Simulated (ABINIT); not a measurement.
# Si (Fd-3m) in ABINIT: notebook, part 2 of 2

ABINIT 10.8.3 (patched build). The steps go on from the part before.

## Step 4: Single point, LDA (cell relaxed)

Input file run.abi:

```
# Pseudopotentials
pp_dirpath "./"
pseudos "Si.hgh"

# Structure
acell 3*1.0 Angstrom
rprim
     0.0000000000     2.6916426900     2.6916426900
     2.6916426900     0.0000000000     2.6916426900
     2.6916426900     2.6916426900     0.0000000000
ntypat 1
znucl 14
natom 2
typat 1 1
xred
     0.5000000000     0.5000000000     0.5000000000
     0.7500000000     0.7500000000     0.7500000000
chkprim 0
chksymtnons 0
tolsym 1.0e-6

# Plane-wave basis
ecut 21.0

# k points
kptopt 1
ngkpt 6 6 6
nshiftk 1
shiftk 0.0 0.0 0.0

# Exchange and correlation
ixc 7

# Bands and occupations
nband 8
occopt 3
tsmear 0.05 eV

# SCF cycle
nstep 100
tolvrs 1.0e-10

# Output
iomode 3
prtwf 0
prteig 0
prtebands 0
enunit 2
prtvol 2
prtden 1
prtvha 1
prtvclmb 1
prtpot 1
prtelf 1
```

Potentials or basis: HGH LDA.

Run with:

```
> abinit run.abi > log 2>&1
```

run.abo:

```text
.Version 10.8.3 of ABINIT
 Symmetries : space group Fd -3 m (#227); Bravais cF (face-center cubic)
================================================================================
 Values of the parameters that define the memory need of the present run
     intxc =       0    ionmov =       0      iscf =       7    lmnmax =       3
     lnmax =       3     mgfft =      30  mpssoang =       2    mqgrid =    3001
     natom =       2  nloc_mem =       1    nspden =       1   nspinor =       1
    nsppol =       1      nsym =      48    n1xccc =       0    ntypat =       1
    occopt =       3   xclevel =       1
       mpw =        1227          nfft =       27000          nkpt =          16
================================================================================
================================================================================

--------------------------------------------------------------------------------
------------- Echo of variables that govern the present computation ------------
--------------------------------------------------------------------------------
 -outvars: echo values of preprocessed input variables --------
            acell      1.8897261259E+00  1.8897261259E+00  1.8897261259E+00 Bohr
              amu      2.80855000E+01
          chkprim           0
      chksymtnons           0
             ecut      2.10000000E+01 Hartree
           enunit           2
              ixc           7
         kptrlatt        6    0    0      0    6    0      0    0    6
          kptrlen      4.31601080E+01
            natom           2
            nband           8
            ngfft          30      30      30
             nkpt          16
            nstep         100
             nsym          48
           ntypat           1
           occopt           3
        prtebands           0
           prteig           0
           prtelf           1
           prtpot           1
         prtvclmb           1
           prtvha           1
           prtvol           2
            prtwf           0
            rprim      0.0000000000E+00  2.6916426900E+00  2.6916426900E+00
                       2.6916426900E+00  0.0000000000E+00  2.6916426900E+00
                       2.6916426900E+00  2.6916426900E+00  0.0000000000E+00
          spgroup         227
[... 271 lines left out ...]
  -2.86088    2.29033    4.86161    4.86161    7.95614    9.21833   14.65142   14.65142
 kpt#  11, nband=  8, wtk=  0.11111, kpt=  0.5000  0.3333  0.0000 (reduced coord)
  -1.66662    0.70694    3.59045    4.72341    8.28667    9.98287   14.83425   14.85051
 kpt#  12, nband=  8, wtk=  0.05556, kpt= -0.3333  0.3333  0.0000 (reduced coord)
  -1.45590    0.48938    2.77733    5.17777    8.80766   13.09521   13.86364   14.44255
 kpt#  13, nband=  8, wtk=  0.01389, kpt=  0.5000  0.5000  0.0000 (reduced coord)
  -0.57066   -0.57066    4.41811    4.41811    7.91851    7.91851   17.51162   17.51162
 kpt#  14, nband=  8, wtk=  0.11111, kpt=  0.5000  0.3333  0.1667 (reduced coord)
  -2.46297    1.64033    3.65586    4.97549   10.14532   10.97695   11.58186   14.44107
 kpt#  15, nband=  8, wtk=  0.11111, kpt= -0.3333  0.3333  0.1667 (reduced coord)
  -1.44448    0.40585    3.20630    4.48988   10.62266   10.87788   13.41997   13.88173
 kpt#  16, nband=  8, wtk=  0.05556, kpt= -0.3333  0.5000  0.1667 (reduced coord)
  -0.44034   -0.44034    3.57506    3.57506   10.01853   10.01853   14.12068   14.12068
 Total charge density [el/Bohr^3]
)     Maximum=    8.7905E-02  at reduced coord.    0.6000    0.6000    0.6000
)Next maximum=    8.7905E-02  at reduced coord.    0.2000    0.6000    0.6000
)     Minimum=    1.1030E-04  at reduced coord.    0.5000    0.5000    0.5000
)Next minimum=    5.1559E-04  at reduced coord.    0.7667    0.7333    0.7333
   Integrated=    8.0000E+00

--- !EnergyTerms
iteration_state     : {dtset: 1, }
comment             : Components of total free energy in Hartree
kinetic             :  3.19288578406342E+00
hartree             :  5.38724741610879E-01
xc                  : -2.41335657772610E+00
Ewald energy        : -8.47236008955660E+00
psp_core            : -3.02529265190801E-01
local_psp           : -2.06934725837749E+00
non_local_psp       :  1.59188561761152E+00
internal            : -7.93409704756517E+00
'-kT*entropy'       : -3.54853867643805E-06
total_energy        : -7.93410059610385E+00
total_energy_eV     : -2.15897875835050E+02
band_energy         :  6.44595047860749E-01
...

 Cartesian components of stress tensor (hartree/bohr^3)
  sigma(1 1)=  3.05303957E-06  sigma(3 2)=  0.00000000E+00
  sigma(2 2)=  3.05303957E-06  sigma(3 1)=  0.00000000E+00
  sigma(3 3)=  3.05303957E-06  sigma(2 1)=  0.00000000E+00

-Cartesian components of stress tensor (GPa)         [Pressure= -8.9824E-02 GPa]
- sigma(1 1)=  8.98235254E-02  sigma(3 2)=  0.00000000E+00
- sigma(2 2)=  8.98235254E-02  sigma(3 1)=  0.00000000E+00
- sigma(3 3)=  8.98235254E-02  sigma(2 1)=  0.00000000E+00

== END DATASET(S) ==============================================================
================================================================================

 -outvars: echo values of variables after computation  --------
            acell      1.8897261259E+00  1.8897261259E+00  1.8897261259E+00 Bohr
           etotal     -7.9341005961E+00
            fcart     -0.0000000000E+00 -0.0000000000E+00 -0.0000000000E+00
                      -0.0000000000E+00 -0.0000000000E+00 -0.0000000000E+00
            rprim      0.0000000000E+00  2.6916426900E+00  2.6916426900E+00
                       2.6916426900E+00  0.0000000000E+00  2.6916426900E+00
                       2.6916426900E+00  2.6916426900E+00  0.0000000000E+00
           strten      3.0530395748E-06  3.0530395748E-06  3.0530395748E-06
                       0.0000000000E+00  0.0000000000E+00  0.0000000000E+00
           xangst      2.6916426900E+00  2.6916426900E+00  2.6916426900E+00
                       4.0374640350E+00  4.0374640350E+00  4.0374640350E+00
             xred      5.0000000000E-01  5.0000000000E-01  5.0000000000E-01
                       7.5000000000E-01  7.5000000000E-01  7.5000000000E-01
 Calculation completed.
```

Results:

| Quantity | Value |
| --- | --- |
| Free energy | -215.8979 eV |
| Pressure | -0.1 GPa |
| Band gap on the k mesh | 0.58 eV, indirect (least direct gap 2.57 eV) |
| Valence electrons inside the program's atomic spheres | Si 1.83 (radii [1.0584] Å) |

Levels at points of the mesh, in eV from the valence-band top:
| k point | band 2 | band 3 | band 4 | band 5 | band 6 | band 7 |
| --- | --- | --- | --- | --- | --- | --- |
| (0.00, 0.00, 0.00) | 0.00 | 0.00 | 0.00 | 2.57 | 2.57 | 2.57 |
| (0.50, 0.00, 0.00) | -7.11 | -1.22 | -1.22 | 1.51 | 3.32 | 3.32 |
| (0.50, 0.50, 0.00) | -7.91 | -2.92 | -2.92 | 0.58 | 0.58 | 10.18 |

Caveat: HGH potentials are hard and often keep d shells in the core, so these values are rough. A k mesh can miss the band edges.

## Step 5: Single point, LDA

Input file run.abi:

```
# Pseudopotentials
pp_dirpath "./"
pseudos "Si.LDA_PW-JTH.xml"

# Structure
acell 7.2740828278 7.2740828278 7.2740828278
rprim
     0.0000000000     0.7071067812     0.7071067812
     0.7071067812     0.0000000000     0.7071067812
     0.7071067812     0.7071067812     0.0000000000
ntypat 1
znucl 14
natom 2
typat 1 1
xred
     0.5000000000     0.5000000000     0.5000000000
     0.7500000000     0.7500000000     0.7500000000

# Plane-wave basis
ecut 272.113862 eV
pawecutdg 20.0

# k points
kptopt 1
ngkpt 6 6 6
nshiftk 1
shiftk 0.0 0.0 0.0

# Exchange and correlation
ixc 7

# Bands and occupations
nband 8
occopt 3
tsmear 0.05 eV

# SCF cycle
nstep 100
tolvrs 1.0e-9

# Output
iomode 3
prtwf 0
prtden 0
prteig 0
prtebands 0
enunit 2
```

Potentials or basis: JTH PAW LDA v2.0.

Run with:

```
> abinit run.abi > log 2>&1
```

It converged, with:

```
Free energy                                           : -218.7377 eV
Pressure                                              : -2.1 GPa
Band gap on the k mesh                                : 0.62 eV, indirect (least direct gap 2.52 eV)
Valence electrons inside the program's atomic spheres : Si 1.56, 1.53 (radii [1.0104] Å)
```

Levels at points of the mesh, in eV from the valence-band top:
| k point | band 1 | band 2 | band 3 | band 4 | band 5 | band 6 | band 7 | band 8 |
| --- | --- | --- | --- | --- | --- | --- | --- | --- |
| (0.00, 0.00, 0.00) | -11.94 | 0.00 | 0.00 | 0.00 | 2.52 | 2.52 | 2.52 | 3.08 |
| (0.50, 0.00, 0.00) | -9.62 | -6.98 | -1.20 | -1.20 | 1.39 | 3.32 | 3.32 | 7.50 |
| (0.50, 0.50, 0.00) | -7.82 | -7.82 | -2.85 | -2.85 | 0.62 | 0.62 | 9.93 | 9.93 |

Caveat: the cutoff is short for stress, so the pressure is rough. A k mesh can miss the band edges.
